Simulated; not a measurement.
Runs of the program on MnAu. It takes space group Pm-3m (No. 221, cubic). The conventional cell has a = 3.208 Å, b = 3.208 Å, c = 3.208 Å, α = 90.00°, β = 90.00°, γ = 90.00°. Au (site symmetry m-3m) is surrounded by 8 Mn at 2.78 Å. Mn (site symmetry m-3m) is surrounded by 8 Au at 2.78 Å. The cell comes from a database or a generator and needn't be the stable form of this composition.

```tsv
task	level	cell	k mesh	cutoff (eV)	points for each segment of the path	gap on the mesh (eV)	pressure (GPa)	moment (μB)	relaxed volume (Å³/atom)
single point	PBE	as given	11 × 11 × 11	420	-	none	0.9	4.12	-
relaxation of cell and atoms	RPBE	relaxed	8 × 8 × 8	420	-	none	0.0	4.21	17.27
band structure	LDA	as given	8 × 8 × 8	420	14	none	-11.7	(b)	-
single point	PBE	as given	8 × 8 × 8	350	-	none	(a)	4.06	-
relaxation of cell and atoms	PBEsol	relaxed	8 × 8 × 8	420	-	none	0.0	3.92	15.63
```

Alike in all rows: potentials or basis built-in PAW; spin collinear, ferromagnetic start; smearing fermi-dirac 0.05 eV.

**Question.** Fill in the values left out.

**Answer.** (a) 0.6; (b) 3.96.

Caveats: the PAW data sets come from PBE, with cores solved anew for the run's functional, which leaves a small shift of forces and pressure (some runs); the plane-wave basis is chosen anew once the cell has moved, so the energies of steps on either side of that aren't comparable (some runs); spin-orbit coupling is left out, which moves the levels of the heavy elements (some runs); the cutoff lies under the one recommended for these potentials (some runs).

A k mesh can miss the band edges, and the runs leave out spin-orbit coupling on Au.

A gap of «none» marks a metal or a gap under the smearing width.

Wall times with 2 atoms in the input: PBE single point (2 runs), 1.9 to 3.3 s each; LDA band structure, 4.9 s; RPBE cell relaxation, 10 s; PBEsol cell relaxation, 12 s. They ran on 2 threads of Intel Xeon at 2.7 GHz. Launch command: `dft run input.yaml --threads 2 --pin off --max-ram 5632MiB --backend cpu --events-out ev --progress --plain --runs-dir out`. The times give a sense of scale, and aren't a controlled comparison. The hosts were shared with other jobs. The program was a development build.
